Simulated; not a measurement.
# TiPbO3 (P4mm): convergence test of the k-point mesh, by script

How fine a k-point mesh does TiPbO3 (P4mm) need? Wanted for TiPbO3 (P4mm): a convergence test of the k-point mesh.

Program: an electronic-structure code, driven from Python. Level of theory: DFT LDA, plane waves, PAW. These are calculated values, not measurements.

**1. The system**

Symmetry: P4mm, No. 99, tetragonal system. Conventional cell: a = 3.899 Å, b = 3.899 Å, c = 4.150 Å, α = 90.00°, β = 90.00°, γ = 90.00°. Ti (site symmetry 4mm) is surrounded by 5 O at 1.76 to 1.98 Å. Pb (site symmetry 4mm) has 8 O at 2.52 to 2.80 Å as nearest neighbours. Around O (site symmetry 4mm) lie 1 Ti at 1.76 Å. O (site symmetry 2mm) has 2 Ti at 1.98 Å and 2 Pb at 2.52 Å as nearest neighbours.

No structure file is read: the coordinates are typed or built in the script.

**2. Script**

File kconv_tipbo3.py:

```python
# -*- coding: utf-8 -*-
'''Convergence of TiPbO3 with the k-point mesh.'''

import dft as az
from ase import Atoms
import matplotlib.pyplot as plt

atoms = Atoms(
    ['Ti', 'Pb', 'O', 'O', 'O'],
    scaled_positions=[
        (0.5, 0.5, 0.5382),
        (0.0, 0.0, 0.0),
        (0.5, 0.5, 0.113),
        (0.5, 0.0, 0.615),
        (0.0, 0.5, 0.615),
    ],
    cell=[
        (3.8992, 0.0, 0.0),
        (0.0, 3.8992, 0.0),
        (0.0, 0.0, 4.1499),
    ],
    pbc=True,
)
tipbo3 = az.Crystal.from_ase(atoms)

base = (
    tipbo3.calculation()
    .functional(az.Functional.LDA)
    .pseudopotentials('paw')
    .basis(21 * az.Ha)
    .occupations('fixed')
)

rows = []
for value in [0.8, 0.6, 0.5, 0.4, 0.33]:
    summary = base.kpoints(spacing=value).run(threads=1, pin='off').report
    rows.append((value, summary['free_energy_ev'] / len(summary['lattice']['sites']), summary['n_iterations'], summary['n_kpoints']))

print('spacing (1/A)   F/atom (eV)    iterations      k-points')
for row in rows:
    print(f'{str(row[0]):>12s}  {row[1]:12.5f}  {row[2]:12d}  {row[3]:12d}')

# the last row is the reference
for row in rows[:-1]:
    shift = 1000 * (row[1] - rows[-1][1])
    print(f'{row[0]}: {shift:+.2f} meV/atom' + ('  (within 1 meV)' if abs(shift) < 1 else ''))
plt.figure(figsize=(4.5, 3))
plt.plot([str(row[0]) for row in rows], [1000 * (row[1] - rows[-1][1]) for row in rows], 'o-')
plt.xlabel('spacing (1/A)')
plt.ylabel('F - F(last) (meV/atom)')
plt.tight_layout()
plt.savefig('kconv.png', dpi=100)
```

**3. The run**

Run with:

```console
$ python kconv_tipbo3.py
```

The program printed:

```text
spacing (1/A)   F/atom (eV)    iterations      k-points
         0.8   -3144.54579             8             6
         0.6   -3144.56335             8             6
         0.5   -3144.56260             8            18
         0.4   -3144.56310             8            18
        0.33   -3144.56355             8            18
0.8: +17.76 meV/atom
0.6: +0.19 meV/atom  (within 1 meV)
0.5: +0.94 meV/atom  (within 1 meV)
0.4: +0.44 meV/atom  (within 1 meV)
```

Run time: 8 s. Hardware: 1 thread of Intel Xeon 6975P-C (Granite Rapids), shared host; peak memory 0.46 GiB.

**4. Run by run**

The 5 runs, in the order started:

```
run  k spacing  energy from run 5 (meV/atom)  gap on the mesh (eV)  SCF cycles  CPU time (s)
  1        0.8                         17.76                  2.09           8          0.68
  2        0.6                          0.19                  2.40           8          0.66
  3        0.5                          0.94                  1.70           8           1.6
  4        0.4                          0.44                  2.02           8           1.7
  5       0.33                          0.00                  2.02           8           1.7
```

**5. Outcome**

| quantity | value |
| --- | --- |
| runs compared | 5 |
| last run but one, from the last | +0.44 meV/atom |
| within 5 meV/atom of the last run from | 0.6 |

From a spacing of 0.6 (3×3×3) on it stays within 1 meV an atom of the value at a spacing of 0.33 (5×5×5); the first row (a spacing of 0.8 (3×3×2)) is off by 17.8 meV and the last but one by 0.44 meV. It goes up and down, since the sum over k-points isn't variational. Caveats:
- The run is spin-unpolarised.
- Spin-orbit coupling, which matters for elements this heavy, is left out.
- Shifts are counted from the finest mesh, which is itself no proven limit.
